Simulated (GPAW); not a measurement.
Runs of GPAW 26.7.0 on PbO (Litharge). The structure is tetragonal, space group P4/nmm (No. 129). Conventional cell: a = 3.990 Å, b = 3.990 Å, c = 5.010 Å, α = 90.00°, β = 90.00°, γ = 90.00°. Pb (site symmetry 4mm) has 4 O at 2.33 Å as nearest neighbours. Around O (site symmetry -4m2) lie 4 Pb at 2.33 Å. 

| task | level | potentials or basis | cell | cutoff (eV) | smearing | response ecut | kernel | maxiter | response k mesh | response bands | gap on the mesh (eV) | pressure (GPa) | largest force (eV/Å) |
| --- | --- | --- | --- | --- | --- | --- | --- | --- | --- | --- | --- | --- | --- |
| dielectric tensor | PBE | GPAW PAW data sets (gpaw-data 1.2.1), pw | as given | 550 | fermi-dirac 0.001 eV | 80 eV | Bootstrap | 150 | 6 × 6 × 5 | 60 | 1.12 | - | - |
| dielectric tensor | PBE | GPAW PAW data sets (gpaw-data 1.2.1), pw | volume scaled by 0.92 | 600 | fermi-dirac 0.001 eV | 80 eV | - | 150 | 13 × 13 × 11 | 52 | 0.96 | - | - |
| single point | r2SCAN | GPAW PAW data sets (gpaw-data 1.2.1), pw | volume scaled by 0.92 | 600 | fermi-dirac 0.05 eV | - | - | 120 | - | - | (c) | 5.5 | (b) |
| dielectric tensor | PBE | GPAW PAW data sets (gpaw-data 1.2.1), pw | as given | 550 | fermi-dirac 0.001 eV | 80 eV | LR0.1 | 150 | 6 × 6 × 5 | 60 | 1.12 | - | - |
| dielectric tensor | PBE | GPAW PAW data sets (gpaw-data 1.2.1), pw | as given | 550 | fermi-dirac 0.001 eV | 80 eV | ALDA | 150 | 9 × 9 × 8 | 60 | 1.12 | - | - |
| dielectric tensor | PBE | GPAW PAW data sets (gpaw-data 1.2.1), pw | as given | 550 | fermi-dirac 0.001 eV | 80 eV | Bootstrap | 150 | 9 × 9 × 8 | 60 | 1.12 | - | - |
| single point | LDA | the program's PAW data sets (release 1.2.1) made for this functional, pw | as given | 600 | fermi-dirac 0.05 eV | - | - | 120 | - | - | 1.10 | -6.6 | 0.67 |
| single point | PBE | GPAW PAW data sets (gpaw-data 1.2.1), pw | volume scaled by 0.92 | 600 | fermi-dirac 0.05 eV | - | - | 120 | - | - | 0.96 | 8.4 | (a) |

Alike in all rows: no spin polarisation; k mesh 6 × 6 × 5.

Problem. Fill in the values left out.

Solution. (a) 1.11; (b) 0.80; (c) 1.26.

Caveats: spin-orbit coupling is left out, which as a rule narrows the gap of such compounds by several tenths of an eV; an odd mesh through Γ misses points on the zone boundary, where band edges often lie; the long-wavelength limit can be off by a per cent or two (some runs); the cutoff is short for stress and forces, so pressures can be off by a GPa or more (some runs); the PAW data sets were made with another functional, which shifts forces and pressure a little (some runs).

A k mesh can miss the band edges, and the runs leave out spin-orbit coupling on Pb.

Cost: 8 timed runs behind this (inputs of 4 atoms) took 27 s to 15 min of wall time each (median 2.9 min), on one thread of various Arm Neoverse and Intel Xeon processors. Among them: LDA single point, 27 s; PBE single point, 42 s; r2SCAN single point, 1.9 min. The times give a sense of scale, and aren't a controlled comparison. The hosts were shared, so the times are rough.
